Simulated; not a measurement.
¹⁷O nuclear quadrupole resonance in CaP2H2O7

Cell: a COD entry whose atoms were relaxed with PBE, the cell held.

```cif
data_CaP2H2O7
_symmetry_space_group_name_H-M 'C2/c'
_symmetry_Int_Tables_number 15
_cell_length_a 7.3276
_cell_length_b 8.1282
_cell_length_c 9.7632
_cell_angle_alpha 90.000
_cell_angle_beta 101.239
_cell_angle_gamma 90.000
loop_
_atom_site_label
_atom_site_type_symbol
_atom_site_symmetry_multiplicity
_atom_site_Wyckoff_symbol
_atom_site_fract_x
_atom_site_fract_y
_atom_site_fract_z
Ca Ca 4 a 0.0000 0.0000 0.0000
H H 8 f 0.2879 0.2054 0.3484
P P 8 f 0.6647 0.8862 0.1889
O11 O 8 f 0.7570 0.0247 0.1236
O15 O 8 f 0.8087 0.8267 0.3249
O19 O 8 f 0.5909 0.7425 0.0999
O23 O 4 e 0.5000 0.9771 0.2500
```

One atom of each set is listed; the run and its k-mesh use a cell of 24 atoms with edges of 5.47, 5.47, 9.76 Å.

Method: Kohn–Sham DFT, PBE, plane waves and PAW, scalar-relativistic, 420 eV cutoff, Γ-centred 4×4×3 k-points, Fermi–Dirac smearing 0.02 eV.

¹⁷O: I = 5/2, Q = -25.58 mb (year-2017 value). Static lattice, zero field.

**Question.** At which frequencies do the ¹⁷O NQR lines lie?

**Answer.** For I = 5/2 and η = 0 the lines are 3|C_Q|/20 and twice that; η pulls their ratio below 2. At large η the states mix, and weaker lines appear at sums of the main ones; lines under 5 % of the strongest are left out.

```
site  atoms  V_zz (10²¹ V/m²)  C_Q (MHz)     η  line frequencies (MHz)
 O11      4              8.68      -5.37  0.39             0.928, 1.57
 O15      4             10.75      -6.65  0.98        1.73, 1.77, 3.50
 O19      4              8.46      -5.24  0.04             0.787, 1.57
 O23      2             12.69      -7.85  0.54              1.50, 2.24
```

At O11 V_zz points along its bond to P (within 4°). At O19 V_zz points along the shorter of its two bonds, to P (within 1°). At O23 V_zz runs parallel to the line that joins its two neighbours (within 1°).

The relaxation (8 steps) took 2.1 min of wall time (2.1 min of CPU time) and 0.77 GiB at its peak, on 1 thread of Intel Xeon 6975P-C (Granite Rapids) (x86_64; 16 cores open to the job, memory cap 3.0 GiB, no GPU), a shared host with a load of 0.7 a core.
